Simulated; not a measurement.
**MoSe2 under changes of volume**

One of the cells (21.829 Å³/atom); the others are scaled copies at fixed shape and fractional positions:

```
Mo Se
1.0
     1.66007    0.95844    6.85979
    -1.66007    0.95844    6.85979
     0.00000   -1.91688    6.85979
Mo Se
1 2
Direct
  0.66676 0.66676 0.66676
  0.25306 0.25306 0.25306
  0.41384 0.41384 0.41384
```

Measurements of this composition are mostly on another form, of space group No. 194.

- Program: an electronic-structure code
- Functional: PBEsol
- Potentials or basis: all-electron LAPW, scalar-relativistic
- Cutoff: 263 eV (chosen from the basis error)
- Basis error allowed: 0.002 eV/atom
- k mesh: 9 × 9 × 9
- Occupations: fermi-dirac, width 0.05 eV
- Spin: no spin polarisation

| volume (Å³/atom) | energy over the lowest point (meV/atom) | pressure (GPa) | gap on the mesh (eV) | largest force (eV/Å) |
| --- | --- | --- | --- | --- |
| 20.519 | 11.86 | 5.1 | 1.19 | 0.919 |
| 20.956 | 2.15 | 2.1 | 1.19 | 0.548 |
| 21.392 | 0.00 | -0.5 | 1.19 | 0.207 |
| 21.829 | ? | ? | ? | ? |
| 22.265 | 15.35 | -5.0 | 1.15 | 0.420 |
| 22.702 | 31.46 | -6.8 | 1.14 | 0.688 |
| 23.139 | 52.37 | -8.5 | 1.12 | 0.936 |

Q: What does the run at 21.829 Å³/atom give?

A: Energy over the lowest point 4.65 meV/atom; pressure -2.9 GPa; gap on the mesh 1.17 eV; largest force 0.129 eV/Å.

Worked out: A Birch-Murnaghan fit of order 3 (a polynomial in V^(-2/3)) to the other rows has its minimum at 21.30 Å³/atom with B0 = V·E''(V) = 124 GPa and B' = 4.6 at fixed shape and positions, which overstates the stiffness. It gives 4.67 meV/atom at 21.829 Å³/atom, against the run's 4.65, and -dE/dV = -2.9 GPa, against -2.9. A parabola through the other rows of the gap, of slope -0.639 eV per unit of ln V there, gives 1.17 eV, against the run's 1.17.

Energies are extrapolated to zero smearing.

Caveats: an odd mesh through Γ misses points on the zone boundary, where band edges often lie. Spin-orbit coupling on Mo, Se is left out.

Run times: 7 timed runs behind this (PBEsol single point; inputs of 3 atoms) needed 45 to 66 s of wall time each (median 62 s), on 2 threads of Intel Xeon Platinum 8488C (Sapphire Rapids). Launch command: `dft run input.yaml --threads 2 --pin off --max-ram 6144MiB --backend cpu --events-out ev --progress --plain --runs-dir out`. The hosts were shared, and the program was a development build.
